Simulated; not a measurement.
Runs of the program on BP. Symmetry: F-43m, No. 216, cubic system. Conventional cell: a = 4.538 Å, b = 4.538 Å, c = 4.538 Å, α = 90.00°, β = 90.00°, γ = 90.00°. Around P (site symmetry -43m) lie 4 B at 1.97 Å. B (site symmetry -43m) has 4 P at 1.97 Å as nearest neighbours.

```tsv
task	level	cell	cutoff (eV)	gap on the mesh (eV)	pressure (GPa)
band structure	LDA	as given	283	1.19	-5.2
band structure	revPBE	as given	280	(a)	3.2
band structure	PBE	as given	281	1.25	1.1
band structure	PBEsol	as given	281	1.14	-2.0
relaxation of the atoms	PBE	atoms relaxed from: strain = 0.04	-	(b)	-5.0
```

Alike in all rows: potentials or basis all-electron LAPW, scalar-relativistic; no spin polarisation; k mesh 10 × 10 × 10; smearing fermi-dirac 0.05 eV; basis error allowed 0.001 eV/atom.

Fill in the values left out.

(a) 1.26; (b) 1.01.

Caveats: the relaxation stopped at its first step, so nothing moved (some runs).

A k mesh can miss the band edges.

Run times: 5 timed runs behind this (inputs of 2 atoms) needed 8.7 to 8.8 s of wall time each (median 8.7 s), on one thread of Arm Neoverse V1 or Arm Neoverse V2. The hosts were shared, and the program was a development build.
